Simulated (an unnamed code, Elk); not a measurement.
## Sn: levels along high-symmetry lines

```
Sn
1.0
     0.00000    3.24560    3.24560
     3.24560    0.00000    3.24560
     3.24560    3.24560    0.00000
Sn
2
Direct
  0.50000 0.50000 0.50000
  0.75000 0.75000 0.75000
```

Atom numbers follow the list: Sn1, Sn2.

Conventional cell: a = 6.491 Å, b = 6.491 Å, c = 6.491 Å, α = 90.00°, β = 90.00°, γ = 90.00°. Around Sn (atom 1) lie 4 Sn at 2.81 Å.

The cell is COD entry 9008568, as deposited and not checked against the literature; nothing was relaxed.

Spin–orbit coupling is left out, though it moves levels of the heavy atoms by tenths of an eV or more.

Theory: DFT, PBE, all-electron APW+lo, Dirac cores, scalar-relativistic bands (Elk 11.2.3 with local patches).

The runs use a Γ-centred 8×8×8 k mesh, Fermi–Dirac smearing of 0.0272 eV, R·Kmax = 8 on the mean sphere radius, lmax = 10, no spin polarisation; the unnamed code's LAPW agrees with Elk's plain run of this crystal in finding no gap (where the two part, Elk's levels and gaps are left out).

Points in fractions of the reciprocal vectors of this cell: Γ (0, 0, 0), X (0.5, 0, 0.5), U (0.625, 0.25, 0.625), K (0.375, 0.375, 0.75), L (0.5, 0.5, 0.5), W (0.5, 0.25, 0.75). The path joins them by straight lines in the order Γ–X–U–K–Γ–L–W–X; legs that retrace an earlier one aren't tabulated. Energies are in eV from the Fermi level.

Task: List the levels at X between -14 and 8 eV.

Result: -7.50 (×2), -2.45 (×2), 0.85 (×2), 7.74 (×2).

Task: List the levels at K between -14 and 8 eV.

Result: -7.90, -7.01, -3.35, -2.09, 1.12, 3.38, 5.78, 6.02, 6.81.

Task: List the levels at U between -14 and 8 eV.

Result: -7.90, -7.01, -3.35, -2.09, 1.12, 3.38, 5.78, 6.02, 6.81.

Task: What is the band gap?

Result: None at this level of theory (metallic, semimetallic, or a small gap that the functional closes).

Wall-clock with 2 atoms in the input: unnamed code, 47 s on one thread (processor not recorded). Time covers all that its run computed. Some hosts were shared, so times are rough. The unnamed code was a development build.
